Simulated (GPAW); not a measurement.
CdS (Greenockite):

```
Cd S
1.0
     4.15000    0.00000    0.00000
    -2.07500    3.59401    0.00000
     0.00000    0.00000    6.73700
Cd S
2 2
Cartesian
  2.0750 1.1980 3.3685
  0.0000 2.3960 0.0000
  2.0750 1.1980 5.8949
  0.0000 2.3960 2.5264
```

| Property | Result |
| --- | --- |
| Program | GPAW 26.7.0 |
| Task | relaxation of cell and atoms |
| Functional | OLYP |
| Dispersion | D4 |
| Potentials or basis | PAW data sets generated in the run's folder for this functional |
| Cutoff | 600 eV |
| Basis | pw |
| k mesh | 5 × 5 × 3 |
| Occupations | fermi-dirac, width 0.05 eV |
| Spin | no spin polarisation |

At the start: pressure -1.6 GPa; volume 25.12 Å³/atom.

Q: Where does the relaxation end?

A: Over 6 steps the energy falls by 3.7 meV/atom and the volume is 24.41 Å³/atom (-2.8 %); space group P6_3mc (No. 186, to 0.05 Å).

The path:
```
step  energy change (eV)  largest force (eV/Å)  pressure (GPa)  volume (Å³)
   1              0.0000                0.0661           -1.58       100.48
   2             -0.0027                0.0550           -1.45       100.22
   3             -0.0142                0.0480           -0.06        97.70
   4             -0.0144                0.0365           -0.10        97.77
   5             -0.0147                0.0080           -0.09        97.75
   6             -0.0147                0.0007           -0.03        97.65
```

Final structure:
```cif
data_structure
_symmetry_space_group_name_H-M 'P 1'
_symmetry_Int_Tables_number 1
_cell_length_a 4.1086
_cell_length_b 4.1086
_cell_length_c 6.6797
_cell_angle_alpha 90.000
_cell_angle_beta 90.000
_cell_angle_gamma 120.000
_cell_volume 97.65
loop_
_atom_site_label
_atom_site_type_symbol
_atom_site_fract_x
_atom_site_fract_y
_atom_site_fract_z
_atom_site_occupancy
Cd1 Cd 0.66667 0.33333 0.49917 1
Cd2 Cd 0.33333 0.66667 0.99918 1
S1 S 0.66667 0.33333 0.87582 1
S2 S 0.33333 0.66667 0.37582 1
```

Caveat: the real-space grid changes only in steps as the cell moves.

The OLYP+D4 cell relaxation behind this (4 atoms in its input) needed 3.3 min (wall time) on one thread of Arm Neoverse V1. The host was shared with other jobs.
